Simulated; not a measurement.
NbAs under changes of volume

One of the cells (17.395 Å³/atom); the others are scaled copies at fixed shape and fractional positions:

```
Nb As
1.0
    -1.72585    1.72585    5.84000
     1.72585   -1.72585    5.84000
     1.72585    1.72585   -5.84000
Nb As
2 2
Direct
  0.50000 0.00000 0.50000
  0.75000 0.75000 0.00000
  0.91600 0.41600 0.50000
  0.16600 0.16600 0.00000
```

| Quantity | Value |
| --- | --- |
| Program | unnamed code |
| Functional | r2SCAN |
| Potentials or basis | all-electron LAPW, scalar-relativistic |
| Cutoff | 247 eV (chosen from the basis error) |
| Basis error allowed | 0.002 eV/atom |
| k mesh | 11 × 11 × 11 |
| Occupations | fermi-dirac, width 0.05 eV |
| Spin | no spin polarisation |

```csv
volume (Å³/atom),energy over the lowest point (meV/atom),pressure (GPa),largest force (eV/Å)
16.351,52.16,14.7,0.365
16.699,25.47,10.0,0.335
17.047,8.52,5.7,0.307
17.395,?,?,?
17.743,0.00,-1.5,0.255
18.091,6.75,-4.6,0.232
18.438,19.87,-7.4,0.211
```

Problem. What does the run at 17.395 Å³/atom give?

Solution. Energy over the lowest point 0.31 meV/atom; pressure 1.9 GPa; largest force 0.280 eV/Å.

Worked out: A Birch-Murnaghan fit of order 3 (a polynomial in V^(-2/3)) to the other rows has its minimum at 17.58 Å³/atom with B0 = V·E''(V) = 173 GPa and B' = 4.3 at fixed shape and positions, which overstates the stiffness. It gives 0.32 meV/atom at 17.395 Å³/atom, against the run's 0.31, and -dE/dV = 1.9 GPa, against 1.9.

Energies are extrapolated to zero smearing.

Timing: 7 timed runs behind this (r2SCAN single point; inputs of 4 atoms) needed 2.7 to 3.1 min of wall time each (median 3 min), on 2 threads of Arm Neoverse V1. Launch command: `dft run input.yaml --threads 2 --pin off --max-ram 6144MiB --backend cpu --events-out ev --progress --plain --runs-dir out`. The hosts were shared with other jobs. The program was a development build.
